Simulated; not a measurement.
# W2N (P-3m1), an elastic constant from a strain scan

Method: DFT PBEsol, scalar-relativistic, plane waves, PAW. The runs took a 420 eV cutoff, a Γ-centred 18×18×4 mesh and Gaussian smearing (0.15 eV). Spin–orbit coupling is left out, which can shift energies with elements as heavy as these. No spin polarisation. Energies are free energies at this smearing, counted from the undisturbed cell; pressure is positive in compression.

The undisturbed cell (relaxed at this level; with this scan's settings it stands at 0.2 GPa; it needn't be the usual structure):

```
CELL_PARAMETERS angstrom
2.80246 0.00000 0.00000
-1.40123 2.42701 0.00000
0.00000 0.00000 17.45168
ATOMIC_POSITIONS crystal
W 0.00000 0.00000 0.07593
W 0.00000 0.00000 0.92407
W 0.33333 0.66667 0.26252
W 0.66667 0.33333 0.73748
W 0.33333 0.66667 0.41761
W 0.66667 0.33333 0.58239
N 0.00000 0.00000 0.50000
N 0.33333 0.66667 0.15068
N 0.66667 0.33333 0.84932
```

The cell is strained by ε times the Voigt pattern (1, -1, 0, 0, 0, 0) (xx, yy, zz, yz, xz, xy; engineering shear) with fractional coordinates fixed. The cell holds 9 atoms in V0 = 118.70 Å³. The stress column is τ = (1/V0) dE/dε, got from the stress tensor σ (compression positive) at each point as −det(1 + εP) σ : P(1 + εP)⁻¹, with P the pattern as a tensor.

```
      ε  ΔE (meV/atom)  τ (GPa)
-0.0400         22.959  -15.008
-0.0300         12.590  -10.315
-0.0200          5.633   -6.764
 0.0000          0.000    0.000
 0.0100          1.341    3.264
 0.0200          5.230    6.074
 0.0300         11.355    8.897
 0.0400              ?        ?
```

Problem. Which combination of elastic constants does this scan measure, and how large is it?

Solution. For small ε, τ = τ0 + Kε with K = pᵀCp, which for this pattern is C11 + C22 − 2 C12 in the Cartesian frame shown. The parabola through τ at ε = -0.0200, 0 and 0.0100 has slope K = 330 GPa at zero. The energies per cell, E = NΔE, of the same two points give K = 2[E(ε₊)/ε₊ − E(ε₋)/ε₋]/[(ε₊ − ε₋)V0] = 337 GPa, in agreement. These are clamped-ion values.

Problem. Predict the withheld row at ε = 0.0400 from the harmonic law, and compare.

Solution. ΔE = V0(τ0 ε + Kε²/2)/N = 21.753 meV/atom and τ = 13.21 GPa. The calculation gives 19.987 meV/atom and 12.08 GPa: the energy lies 8 % below the harmonic value.

Forces appear on the atoms along this scan, and letting them relax would lower the energy and soften the response. In a metal these slopes depend on the k mesh and the smearing.

Time and hardware: 8 of the runs behind this (PBEsol single point; inputs of 9 atoms) needed 33 to 38 s of wall time each (median 37 s), on 2 threads of Intel Xeon 6975P-C (Granite Rapids) or Intel Xeon Platinum 8375C (Ice Lake). Launch command: `dft run input.yaml --threads 2 --pin off --max-ram 5120MiB --backend cpu --events-out ev --progress --plain --runs-dir out`. The hosts were shared with other jobs. The program was a development build.
